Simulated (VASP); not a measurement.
# ZnAu (Pm-3m) in VASP: further runs

One crystal, ZnAu, is run at these levels: PBE; tasks: single point.

Program: VASP 6.6.1. These are calculated values, not measurements. Logs are shortened: lines on timing, memory, paths and dates and some standing lists are left out, and cuts for length are marked.

## (1) The structure

The structure is cubic, space group Pm-3m (No. 221). Conventional cell: a = 3.147 Å, b = 3.147 Å, c = 3.147 Å, α = 90.00°, β = 90.00°, γ = 90.00°. Au (site symmetry m-3m) has 8 Zn at 2.73 Å as nearest neighbours. Around Zn (site symmetry m-3m) lie 8 Au at 2.73 Å.

## (2) Single point, PBE

INCAR

```
SYSTEM = ZnAu
PREC     = Accurate       ! precision mode
ENCUT    = 500            ! plane-wave cutoff, eV
EDIFF    = 1E-6           ! SCF threshold, eV
ISMEAR   = 0              ! smearing method
SIGMA    = 0.2            ! smearing width, eV
LREAL    = .FALSE.        ! projectors in reciprocal space
LASPH    = .TRUE.         ! aspherical terms in the spheres
NELM     = 100            ! most SCF steps
ALGO     = Normal         ! electronic algorithm
ISIF     = 2              ! what is computed and relaxed
LWAVE    = .FALSE.        ! write WAVECAR
LCHARG   = .FALSE.        ! write CHGCAR
GGA      = PE             ! functional
NBANDS   = 18             ! bands
ADDGRID  = .FALSE.
```

KPOINTS

```
regular mesh
0
G
  9 9 9
  0 0 0
```

POSCAR

```
ZnAu
1.0
    3.1470000000      0.0000000000      0.0000000000
    0.0000000000      3.1470000000      0.0000000000
    0.0000000000      0.0000000000      3.1470000000
Au Zn
1 1
Direct
    0.0000000000      0.0000000000      0.0000000000
    0.5000000000      0.5000000000      0.5000000000
```

Potentials or basis: VASP PAW PBE potentials, release 64 (Au, Zn).

Launch:

```bash
$ cat potpaw_PBE.64/Au/POTCAR potpaw_PBE.64/Zn/POTCAR > POTCAR
$ mpirun -np 1 vasp_std > vasp.out
```

OUTCAR:

```text
SYSTEM = ZnAu
   PREC = Accurate
   ENCUT = 500
   EDIFF = 1E-6
   ISMEAR = 0
   LREAL = .FALSE.
   LASPH = .TRUE.
   NELM = 100
   ISIF = 2
   GGA = PE

 Found     35 irreducible k-points:

 Following reciprocal coordinates:
            Coordinates               Weight
  0.000000  0.000000  0.000000      1.000000
  0.111111  0.000000  0.000000      6.000000
  0.222222  0.000000  0.000000      6.000000
  0.333333  0.000000  0.000000      6.000000
  0.444444  0.000000  0.000000      6.000000
  0.111111  0.111111  0.000000     12.000000
   k-points           NKPTS =     35   k-points in BZ     NKDIM =     35   number of bands    NBANDS=     18
   number of dos      NEDOS =    301   number of ions     NIONS =      2
   total plane-waves  NPLWV =  13824
   dimension x,y,z NGX =    24 NGY =   24 NGZ =   24
   dimension x,y,z NGXF=    48 NGYF=   48 NGZF=   48
   ions per type =               1   1
   NGX,Y,Z   is equivalent  to a cutoff of  12.68, 12.68, 12.68 a.u.
   NGXF,Y,Z  is equivalent  to a cutoff of  25.36, 25.36, 25.36 a.u.
 SYSTEM =  ZnAu
   PREC   = accura    normal or accurate (medium, high low for compatibility)
   ISTART =      0    job   : 0-new  1-cont  2-samecut
   ICHARG =      2    charge: 1-file 2-atom 10-const
   ISPIN  =      1    spin polarized calculation?
   LNONCOLLINEAR =      F non collinear calculations
   LSORBIT =      F    spin-orbit coupling
   LASPH  =      T    aspherical Exc in radial PAW
   ENCUT  =  500.0 eV  36.75 Ry    6.06 a.u.   5.74  5.74  5.74*2*pi/ulx,y,z
   NELM   =    100;   NELMIN=  2; NELMDL= -5     # of ELM steps
   EDIFF  = 0.1E-05   stopping-criterion for ELM
[... 8 lines left out ...]
   TEBEG  =    0.0;   TEEND  =   0.0 temperature during run
   PSTRESS=    0.0 pullay stress
   NELECT =      23.0000    total number of electrons
   NUPDOWN=      -1.0000    fix difference up-down
   EMIN   =  10.00;   EMAX   =-10.00  energy-range for DOS
   EFERMI =   0.00;   METHOD = LEGACY
   ISMEAR =     0;   SIGMA  =   0.20  broadening in eV -4-tet -1-fermi 0-gaus
   EFERMI_NEDOS =   21; number of points for ismear=-14 and -15
   IALGO  =     38    algorithm
   IMIX   =      4    mixing-type and parameters
     AMIX     =   0.40;   BMIX     =  1.00
     AMIX_MAG =   1.60;   BMIX_MAG =  1.00
  volume/ion in A,a.u.               =      15.58       105.16
  Fermi-wavevector in a.u.,A,eV,Ry     =   1.479406  2.795672 29.778283  2.188642
  Thomas-Fermi vector in A             =   2.593568
   LORBIT       =      0    0 simple, 1 ext, 2 COOP (PROOUT), +10 PAW based schemes
   GGA     = PE    functional components
   LHFCALC =     F    Hartree Fock is set to
   AEXX    =    0.0000 exact exchange contribution
   IVDW    =     0    specifies the selected vdW correction
   LEPSILON=     F    determine dielectric tensor
   LRPA    =     F    only Hartree local field effects (RPA)
 non-spin polarized calculation
 Gauss-broadening in eV      SIGMA  =   0.20
  energy-cutoff  :      500.00
  volume of cell :       31.17
 maximum number of plane-waves:       812
 NGX is ok and might be reduce to    24
   NGX = 11   NGY = 11   NGZ = 11

 number of electron      23.0000000 magnetization

 Free energy of the ion-electron system (eV)
  ---------------------------------------------------
  ext. energy  EPLUGINS =         0.00000000
  ---------------------------------------------------
  free energy    TOTEN  =        -4.72816157 eV

  energy without entropy =       -4.71596427  energy(sigma->0) =       -4.72206292

 E-fermi :   7.1632     XC(G=0): -12.3774

 val. band max:        7.0062754201   @ k =   0.3333   0.2222   0.0000
 cond. band min:       7.2473103934   @ k =   0.4444   0.4444   0.3333
 fundamental gap:      0.2410349732
 Fermi energy:         7.1632164752

 k-point     1 :       0.0000    0.0000    0.0000
  band No.  band energies     occupation
      1      -3.5221      2.00000
      2      -1.0293      2.00000
      3      -1.0293      2.00000
      4      -0.3375      2.00000
      5      -0.3375      2.00000
      6      -0.3375      2.00000
[... 10 lines left out ...]
     17      19.2301      0.00000
     18      25.4024      0.00000

 k-point     2 :       0.1111    0.0000    0.0000
  band No.  band energies     occupation
      1      -3.3034      2.00000
      2      -0.9817      2.00000
      3      -0.9653      2.00000
      4      -0.3400      2.00000
      5      -0.3400      2.00000
      6      -0.3196      2.00000
[... 10 lines left out ...]
     17      20.2729      0.00000
     18      25.2056      0.00000

 k-point     3 :       0.2222    0.0000    0.0000
  band No.  band energies     occupation
      1      -2.6719      2.00000
      2      -0.8538      2.00000
      3      -0.8060      2.00000
      4      -0.3443      2.00000
      5      -0.3443      2.00000
      6      -0.2733      2.00000
[... 10 lines left out ...]
     17      23.0248      0.00000
     18      24.0729      0.00000

 k-point     4 :       0.3333    0.0000    0.0000
  band No.  band energies     occupation
      1      -1.7223      2.00000
      2      -0.6916      2.00000
      3      -0.6282      2.00000
      4      -0.3451      2.00000
      5      -0.3451      2.00000
      6      -0.2191      2.00000
[... 10 lines left out ...]
     17      21.6766      0.00000
     18      21.7676      0.00000

 k-point     5 :       0.4444    0.0000    0.0000
  band No.  band energies     occupation
      1      -0.7893      2.00000
      2      -0.5723      2.00000
      3      -0.4825      2.00000
      4      -0.3428      2.00000
      5      -0.3428      2.00000
      6      -0.1827      2.00000
[... 10 lines left out ...]
     17      19.4042      0.00000
     18      19.4042      0.00000

 k-point     6 :       0.1111    0.1111    0.0000
  band No.  band energies     occupation
      1      -3.0897      2.00000
      2      -0.9335      2.00000
      3      -0.9086      2.00000
      4      -0.3729      2.00000
      5      -0.3425      2.00000
      6      -0.2821      2.00000
[... 10 lines left out ...]
     17      20.4058      0.00000
     18      24.0018      0.00000

 [... further k-points ...]
[... 5 lines left out ...]
  --------------------------------------------------------------------------------------
  -------------------------------------------------------------------------------------
  Total        1.0341238      1.0341238      1.0341238     -0.0000000      0.0000000     -0.0000000
  in kB       53.1609663     53.1609663     53.1609663     -0.0000000      0.0000000     -0.0000000
  external PRESSURE =      53.1609663 kB  Pullay stress =       0.0000000 kB

 VOLUME and BASIS-vectors are now :
 -----------------------------------------------------------------------------
  energy-cutoff  :      500.00
  volume of cell :       31.17
      direct lattice vectors                 reciprocal lattice vectors
     3.147000000  0.000000000  0.000000000     0.317762949  0.000000000  0.000000000
     0.000000000  3.147000000  0.000000000     0.000000000  0.317762949  0.000000000
     0.000000000  0.000000000  3.147000000     0.000000000  0.000000000  0.317762949

 POSITION                                       TOTAL-FORCE (eV/Angst)
 -----------------------------------------------------------------------------------
      0.00000      0.00000      0.00000         0.000000      0.000000      0.000000
      1.57350      1.57350      1.57350         0.000000      0.000000      0.000000
 -----------------------------------------------------------------------------------
    total drift:                                0.000000      0.000000     -0.000000

  FREE ENERGIE OF THE ION-ELECTRON SYSTEM (eV)
  ---------------------------------------------------
  free  energy   TOTEN  =        -4.7281615654 eV

  energy  without entropy=       -4.7159642738  energy(sigma->0) =       -4.72206292
```

Wall time 24 s (1 thread of AMD EPYC, shared host); peak memory 0.12 GiB.

These settings aren't checked as converged: the numbers below hold their error.

What came out:

```
Free energy            : -4.7282 eV
Pressure               : 5.3 GPa
Band gap on the k mesh : none (metal or under the smearing width)
```

## (3) Single point, PBE

INCAR: that of step 2 with these lines changed.

```diff
@@ -2,3 +2,3 @@
 PREC     = Accurate       ! precision mode
-ENCUT    = 500            ! plane-wave cutoff, eV
+ENCUT    = 200            ! plane-wave cutoff, eV
 EDIFF    = 1E-6           ! SCF threshold, eV
```

KPOINTS

```
regular mesh
0
G
  15 15 15
  0 0 0
```

POSCAR is that of step 2.

Potentials or basis: VASP PAW PBE potentials, release 64 (Au, Zn).

Launch:

```bash
$ cat potpaw_PBE.64/Au/POTCAR potpaw_PBE.64/Zn/POTCAR > POTCAR
$ mpirun -np 1 vasp_std > vasp.out
```

Run time: 24 s. Hardware: 1 thread of AMD EPYC, shared host; peak memory 0.09 GiB.

The run converged, but a check on its numbers failed (symmetry, net force, bounds or a known fault of this set-up), so they aren't taken as properties of the crystal.

Caveat: the cutoff lies under the usual one of these potentials, so the numbers hold a large basis-set error; the pressure on the cell as given is tens of GPa.

## (4) Single point, PBE

INCAR: that of step 3 with these lines changed.

```diff
@@ -2,3 +2,3 @@
 PREC     = Accurate       ! precision mode
-ENCUT    = 200            ! plane-wave cutoff, eV
+ENCUT    = 900            ! plane-wave cutoff, eV
 EDIFF    = 1E-6           ! SCF threshold, eV
```

KPOINTS

```
regular mesh
0
G
  8 8 8
  0 0 0
```

POSCAR is that of step 3.

Launch:

```bash
$ cat potpaw_PBE.64/Au/POTCAR potpaw_PBE.64/Zn/POTCAR > POTCAR
$ mpirun -np 1 vasp_std > vasp.out
```

Wall time 50 s (1 thread of AMD EPYC, shared host); peak memory 0.18 GiB.

These settings aren't checked as converged: the numbers below hold their error.

Results:

```
Free energy            : -4.7400 eV
Pressure               : 5.2 GPa
Band gap on the k mesh : none (metal or under the smearing width)
```

## (5) The reference run

An earlier run on the cell as given: functional PBE; potentials or basis VASP PAW PBE potentials, release 64 (Au, Zn); cutoff 520 eV; k mesh 8 × 8 × 8; occupations fermi-dirac, width 0.05 eV; no spin polarisation.

- Pressure: 5.2 GPa
- Band gap on the k mesh: none (metal or under the smearing width)
